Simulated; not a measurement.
Runs of the program on Al. The structure is cubic, space group Fm-3m (No. 225). The conventional cell has a = 4.050 Å, b = 4.050 Å, c = 4.050 Å, α = 90.00°, β = 90.00°, γ = 90.00°. Around Al (site symmetry m-3m) lie 12 Al at 2.86 Å.

```csv
task,level,spin,cell,k mesh,cutoff (eV),smearing,pressure (GPa),relaxed volume (Å³/atom)
relaxation of cell and atoms,RPBE+D3(BJ),off,relaxed,11 × 11 × 11,-,fermi-dirac 0.05 eV,0.0,13.49
band structure,PBE,off,as given,11 × 11 × 11,130,fermi-dirac 0.05 eV,-0.4,-
band structure,BLYP,"non-collinear, ferromagnetic start",as given,8 × 8 × 8,131,gaussian 0.1 eV,2.8,-
single point,PBE,off,as given,11 × 11 × 11,130,gaussian 0.021 eV,(a),-
relaxation of cell and atoms,RPBE+D4,off,relaxed,11 × 11 × 11,-,fermi-dirac 0.05 eV,0.0,(b)
```

Alike in all rows: potentials or basis all-electron LAPW, scalar-relativistic; basis error allowed 0.001 eV/atom.

**Question.** Fill in the values left out.

**Answer.** (a) -0.5; (b) 15.61.

Caveats: the volume moved by over 15 % (some runs); the volume moved by -19 % from the deposited cell, more than functionals usually miss (some runs); the k mesh is thin for a metal, which can move the energy by tens of meV per atom (some runs); the starting moments weren't kept (some runs).

Wall-clock times: PBE single point, 1.4 s; PBE band structure, 2 s; RPBE+D4 cell relaxation, 5 s; RPBE+D3(BJ) cell relaxation, 5.1 s; BLYP band structure, 12 s. They ran on one thread of Arm Neoverse V1. The times give a sense of scale, and aren't a controlled comparison. The hosts were shared, so the times are rough. The program was a development build.
